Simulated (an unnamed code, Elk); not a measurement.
# AgCl: strain and displacement

```
Ag Cl
1.0
     3.43397    0.00000    0.00000
     0.00000    3.43397    0.00000
     0.00000    0.00000    3.43397
Ag Cl
1 1
Direct
  0.00000 0.00000 0.00000
  0.50000 0.50000 0.50000
```

Atoms are numbered in the order listed.

Structure from Materials Project entry mp-726265 (possibly hypothetical), not relaxed further.

Computed with DFT, PBE, all-electron APW+lo, Dirac cores, scalar-relativistic bands in Elk 11.2.3 with local patches.

Sampling and basis: a Γ-centred 7×7×7 k mesh, Fermi–Dirac smearing of 0.0272 eV, R·Kmax = 8 on the mean sphere radius, lmax = 10, no spin polarisation; local orbitals for empty d or f shells were added to the species files; the unnamed code's LAPW agrees with Elk's plain run of this crystal within 0.15 eV in the gap (where the two part, Elk's levels and gaps are left out).

Semilocal functionals give too small gaps.

x, y and z are the Cartesian axes of the cell as listed; fractional coordinates follow a strain, and an engineering shear is twice the off-diagonal strain component.

Vzz stands for the principal value of largest size of the field-gradient tensor, whatever its axis.

Spin–orbit coupling is left out, which moves gradients at and beside heavy atoms by some per cent and at worst by a factor of two.

(1) One change gave: Vzz in 10²¹ V/m²: Ag1 0 → -0.88 (η = 0.00), Cl2 0 → 1.42 (η = 0.00); gap on the k mesh 0.62 → 0.56 eV. Which change was it?
A. equal xy, yz and zx engineering shear strains of +3 %
B. equal xy, yz and zx engineering shear strains of -3 %
C. equal xy, yz and zx engineering shear strains of -1 %
D. equal xy, yz and zx engineering shear strains of +2 %
E. equal xy, yz and zx engineering shear strains of -2 %

Answers

(1) E. For equal xy, yz and zx engineering shear strains of -3 %: Vzz in 10²¹ V/m²: Ag1 0 → -1.36 (η = 0.00), Cl2 0 → 2.17 (η = 0.00); gap on the k mesh 0.62 → 0.54 eV. For equal xy, yz and zx engineering shear strains of -1 %: Vzz in 10²¹ V/m²: Ag1 0 → -0.42 (η = 0.00), Cl2 0 → 0.70 (η = 0.00); gap on the k mesh 0.62 → 0.59 eV. For equal xy, yz and zx engineering shear strains of +2 %: Vzz in 10²¹ V/m²: Ag1 0 → 0.83 (η = 0.00), Cl2 0 → -1.31 (η = 0.00); gap on the k mesh 0.62 → 0.57 eV. For equal xy, yz and zx engineering shear strains of +3 %: Vzz in 10²¹ V/m²: Ag1 0 → 1.21 (η = 0.00), Cl2 0 → -1.91 (η = 0.00); gap on the k mesh 0.62 → 0.55 eV.

Wall-clock times with 2 atoms in the input: unnamed code, 10 s, on one thread. The hosts were shared, and the unnamed code was a development build.
